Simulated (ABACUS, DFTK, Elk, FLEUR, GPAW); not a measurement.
# YSb: energy against volume and a worked fit

Space group Fm-3m (No. 225). a = 6.190 Å, b = 6.190 Å, c = 6.190 Å, α = 90.00°, β = 90.00°, γ = 90.00°
```
atom  site  symmetry       x       y       z
  Sb    4a      m-3m  0.0000  0.0000  0.0000
   Y    4b      m-3m  0.5000  0.0000  0.0000
```

The cell was scaled at fixed shape and fractions and run with ABACUS, PseudoDojo NC SR 0.4.1 PBEsol standard, plane waves, cutoff 1102 eV; PBEsol, k mesh 8 × 8 × 8 on the cell of 2 atoms, fermi-dirac occupations of 0.05 eV, no spin polarisation, no spin-orbit coupling. Energies are those that the program minimises, any entropy of the smearing included. For a metal such a mesh isn't converged to the digits shown.

| V (Å³/atom) | energy over the lowest row (meV/atom) |
| --- | --- |
| 27.8683 | 4.17 |
| 28.4612 | 0.00 |
| 29.0541 | 1.04 |
| 29.6471 | ? |
| 30.2400 | 16.63 |
| 30.8330 | 30.36 |
| 31.4259 | 47.51 |

Fit the third-order Birch-Murnaghan form, give V0, B0 and B′, and predict the energy left open.

With y = (V0/V)^(2/3), E = E0 + (9 V0 B0/16) [(y - 1)³ B′ + (y - 1)² (6 - 4y)]. Least squares through the rows shown give V0 = 28.6333 Å³/atom, E0 = -0.20 meV, B0 = 65.54 GPa (1 eV/Å³ = 160.218 GPa) and B′ = 3.98, with a largest miss of 0.01 meV. At V = 29.6471 the form with these constants gives 6.73 meV; the run gave 6.72 meV an atom. Other set-ups at this level, from all their volumes (Å³/atom, GPa): DFTK, PseudoDojo SR PBEsol 0.4.1 standard (PBEsol): V0 28.634, B0 65.64; Elk, all-electron APW+lo, large basis: V0 28.637, B0 65.69; FLEUR, all-electron, FLAPW: V0 28.630, B0 65.67; GPAW, PAW data sets generated for this functional: V0 28.545, B0 65.86. Measured volume: 29.26 Å³/atom (arxiv:1604.05912), so the fit lies -2.1 % from it. The runs are for a static lattice.

Wall-clock times with 2 atoms in the input, where recorded: PBEsol equation of state in GPAW, 2.3 min on one thread. Each time covers all that its run computed. The hosts were shared with other jobs, which can slow a run.
